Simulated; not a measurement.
A 14-atom cell of ZnIn2O4 (Fd-3m) from a materials database, relaxed with r2SCAN. The symmetry is Fd-3m (No. 227, cubic); a = 8.925 Å in the conventional setting, 12.70 Å³ an atom. Around Zn lie 4 O at 2.02 Å; around In lie 6 O at 2.18 Å; around O lie 1 Zn at 2.02 Å and 3 In at 2.18 Å.

```cif
data_structure
_symmetry_space_group_name_H-M 'Fd-3m:1'
_symmetry_Int_Tables_number 227
_cell_length_a 8.9251
_cell_length_b 8.9251
_cell_length_c 8.9251
_cell_angle_alpha 90.000
_cell_angle_beta 90.000
_cell_angle_gamma 90.000
_cell_volume 710.94
loop_
_atom_site_label
_atom_site_type_symbol
_atom_site_symmetry_multiplicity
_atom_site_Wyckoff_symbol
_atom_site_fract_x
_atom_site_fract_y
_atom_site_fract_z
_atom_site_occupancy
Zn1 Zn 8 b 0.25000 0.75000 0.25000 1
In1 In 16 c 0.87500 0.87500 0.12500 1
O1 O 32 e 0.38098 0.88098 0.38098 1
```

3 runs of a plane-wave code on this cell differ in the functional (and in the settings that go with it). Levels are in eV from each run's valence top; v1 is the last filled band, c1 the first empty one.

Run A, mean stress +6.2 GPa (compression positive):

| point | v5 | v3 | v1 | c1 | c2 | c3 |
| --- | --- | --- | --- | --- | --- | --- |
| Γ | -0.13 | -0.13 | -0.01 | 1.38 | 4.81 | 5.65 |
| X | -0.86 | -0.33 | -0.11 | 4.92 | 4.92 | 6.59 |
| U | -0.70 | -0.53 | -0.03 | 4.99 | 5.10 | 5.51 |
| L | -0.42 | -0.40 | 0.00 | 4.06 | 4.38 | 6.60 |

Run B, mean stress -0.3 GPa (compression positive):

| point | v5 | v3 | v1 | c1 | c2 | c3 |
| --- | --- | --- | --- | --- | --- | --- |
| Γ | -0.11 | -0.11 | -0.02 | 2.95 | 6.64 | 7.41 |
| X | -0.96 | -0.34 | -0.11 | 6.64 | 6.64 | 8.52 |
| U | -0.76 | -0.54 | -0.03 | 6.73 | 6.86 | 7.31 |
| L | -0.43 | -0.43 | 0.00 | 5.71 | 6.08 | 8.52 |

Run C, mean stress -0.5 GPa (compression positive):

| point | v5 | v3 | v1 | c1 | c2 | c3 |
| --- | --- | --- | --- | --- | --- | --- |
| Γ | -0.12 | -0.12 | -0.02 | 3.64 | 7.38 | 8.16 |
| X | -0.97 | -0.34 | -0.12 | 7.40 | 7.40 | 9.29 |
| U | -0.77 | -0.55 | -0.03 | 7.49 | 7.62 | 8.06 |
| L | -0.44 | -0.43 | 0.00 | 6.46 | 6.83 | 9.30 |

Q: Match the runs to PBE, HSE06, PBE0.

A: A is PBE, B is HSE06, C is PBE0. In order of the gap: PBE 1.38, HSE06 2.95, PBE0 3.64 eV.

(Simulation; spin polarisation is off.)

The runs are scalar-relativistic, without spin-orbit coupling.

The stress of a hybrid is loosely converged in these runs.

The meshes of the hybrids are coarse, so their gaps aren't converged to the digits shown.

Wall times with 14 atoms in the input: PBE band structure, 4.7 s; PBE relaxation, 11 s; r2SCAN relaxation, 17 s; HSE06 single point, 1.8 min; PBE0 single point, 1.8 min. They ran on one NVIDIA H100 GPU, with 2 threads of AMD EPYC 7R13 (Zen 3). Each time covers all that its run computed. The hosts were shared, so the times are rough. The program was a development build.
